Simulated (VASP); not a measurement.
Here is a VASP 6.6.1 calculation.

File INCAR:

```
SYSTEM = HfTe2
PREC = Accurate ; ENCUT = 520
EDIFF = 1E-6 ; ISMEAR = 0
SIGMA = 0.03 ; LREAL = .False.
LASPH = .True. ; NELM = 80
ALGO = Fast ; ISIF = 2
LWAVE = .False. ; LCHARG = .False.
MAGMOM = 0 0 0 0 0 0 0 0 0 0 0 0 0 0 0 0 0 0 ; LORBIT = 11
LSORBIT = .True. ; GGA_COMPAT = .False.
LMAXMIX = 4 ; LDIPOL = .True.
IDIPOL = 3 ; DIPOL = 0.5 0.5 0.500
GGA = PE ; IVDW = 12
NBANDS = 62 ; LVHAR = .True.
LVACPOTAV = .True. ; KPAR = 2
```

File KPOINTS:

```
Automatic mesh
0
Gamma
  9 9 1
  0 0 0
```

The input POSCAR:

```
HfTe2                                   
1.0
    3.8985315461      0.0000000001      0.0000000000
   -1.9492657779      3.3762273545      0.0000000000
    0.0000000000      0.0000000000     28.5105784500
  Te              Hf            
     4     2
Direct
     0.6666666699999979    0.3333333400000029    0.3213385774854323
     0.3333333300000021    0.6666666599999971    0.4468650069044824
     0.6666666699999979    0.3333333400000029    0.5531349930955175
     0.3333333300000021    0.6666666599999971    0.6786614225145675
     0.0000000000000000    0.0000000000000000    0.3843254094028929
     0.0000000000000000    0.0000000000000000    0.6156745905971144
```

The input KPOINTS_OPT:

```
explicit points
67
Reciprocal
 0.0000000000  0.0000000000  0.0000000000 1
 0.0357142900  0.0000000000  0.0000000000 1
 0.0714285700  0.0000000000  0.0000000000 1
 0.1071428600  0.0000000000  0.0000000000 1
 0.1428571400  0.0000000000  0.0000000000 1
 0.1785714300  0.0000000000  0.0000000000 1
 0.2142857100  0.0000000000  0.0000000000 1
 0.2500000000  0.0000000000  0.0000000000 1
 0.2857142900  0.0000000000  0.0000000000 1
 0.3214285700  0.0000000000  0.0000000000 1
 0.3571428600  0.0000000000  0.0000000000 1
 0.3928571400  0.0000000000  0.0000000000 1
 0.4285714300  0.0000000000  0.0000000000 1
 0.4642857100  0.0000000000  0.0000000000 1
 0.5000000000  0.0000000000  0.0000000000 1
 0.4791666700  0.0416666700  0.0000000000 1
 0.4583333300  0.0833333300  0.0000000000 1
 0.4375000000  0.1250000000  0.0000000000 1
 0.4166666700  0.1666666700  0.0000000000 1
 0.3958333300  0.2083333300  0.0000000000 1
 0.3750000000  0.2500000000  0.0000000000 1
 0.3541666700  0.2916666700  0.0000000000 1
 0.3333333300  0.3333333300  0.0000000000 1
 0.3137254900  0.3137254900  0.0000000000 1
 0.2941176500  0.2941176500  0.0000000000 1
 0.2745098000  0.2745098000  0.0000000000 1
 0.2549019600  0.2549019600  0.0000000000 1
 0.2352941200  0.2352941200  0.0000000000 1
 0.2156862700  0.2156862700  0.0000000000 1
 0.1960784300  0.1960784300  0.0000000000 1
 0.1764705900  0.1764705900  0.0000000000 1
 0.1568627500  0.1568627500  0.0000000000 1
 0.1372549000  0.1372549000  0.0000000000 1
 0.1176470600  0.1176470600  0.0000000000 1
 0.0980392200  0.0980392200  0.0000000000 1
 0.0784313700  0.0784313700  0.0000000000 1
 0.0588235300  0.0588235300  0.0000000000 1
 0.0392156900  0.0392156900  0.0000000000 1
 0.0196078400  0.0196078400  0.0000000000 1
 0.0000000000  0.0000000000  0.0000000000 1
 0.0000000000  0.0000000000  0.0000000000 1
 0.0076249200 -0.0038124600  0.0000000000 1
-0.0076249200  0.0038124600  0.0000000000 1
 0.0222393600 -0.0111196800  0.0000000000 1
-0.0222393600  0.0111196800  0.0000000000 1
-0.0000000000  0.0066033800  0.0000000000 1
 0.0000000000 -0.0066033800  0.0000000000 1
-0.0000000000  0.0192598500  0.0000000000 1
 0.0000000000 -0.0192598500  0.0000000000 1
 0.5000000000  0.0000000000  0.0000000000 1
 0.5076249200 -0.0038124600  0.0000000000 1
 0.4923750800  0.0038124600  0.0000000000 1
 0.5222393600 -0.0111196800  0.0000000000 1
 0.4777606400  0.0111196800  0.0000000000 1
 0.5000000000  0.0066033800  0.0000000000 1
 0.5000000000 -0.0066033800  0.0000000000 1
 0.5000000000  0.0192598500  0.0000000000 1
 0.5000000000 -0.0192598500  0.0000000000 1
 0.3333333300  0.3333333300  0.0000000000 1
 0.3409582500  0.3295208700  0.0000000000 1
 0.3257084100  0.3371457900  0.0000000000 1
 0.3555726900  0.3222136500  0.0000000000 1
 0.3110939700  0.3444530100  0.0000000000 1
 0.3333333300  0.3399367100  0.0000000000 1
 0.3333333300  0.3267299500  0.0000000000 1
 0.3333333300  0.3525931800  0.0000000000 1
 0.3333333300  0.3140734800  0.0000000000 1
```

Potentials or basis: VASP PAW PBE potentials, release 64 (Te, Hf_pv).

Run with:

```sh
$ cat potpaw_PBE.64/Te/POTCAR potpaw_PBE.64/Hf_pv/POTCAR > POTCAR
$ mpirun -np 2 vasp_ncl > vasp.out
```

Q: Predict the work function of the lower face.

A: 4.68 eV.

Q: Estimate the work function of the upper face.

A: 4.68 eV.

Q: What does it give for the largest force?

A: 0.064 eV/Å.

Forces in eV/Å, atoms in the order of the input:
```
Te   0.000  0.000 -0.031
Te   0.000  0.000  0.064
Te   0.000  0.000 -0.064
Te   0.000  0.000  0.031
Hf   0.000  0.000 -0.017
Hf   0.000  0.000  0.017
```

The PBE+D3(BJ) band structure with spin-orbit coupling behind this (6 atoms in its input) took 24 min of wall time on 2 MPI ranks of Intel Xeon Platinum 8559C (Emerald Rapids). The host was shared with other jobs, which can slow a run.
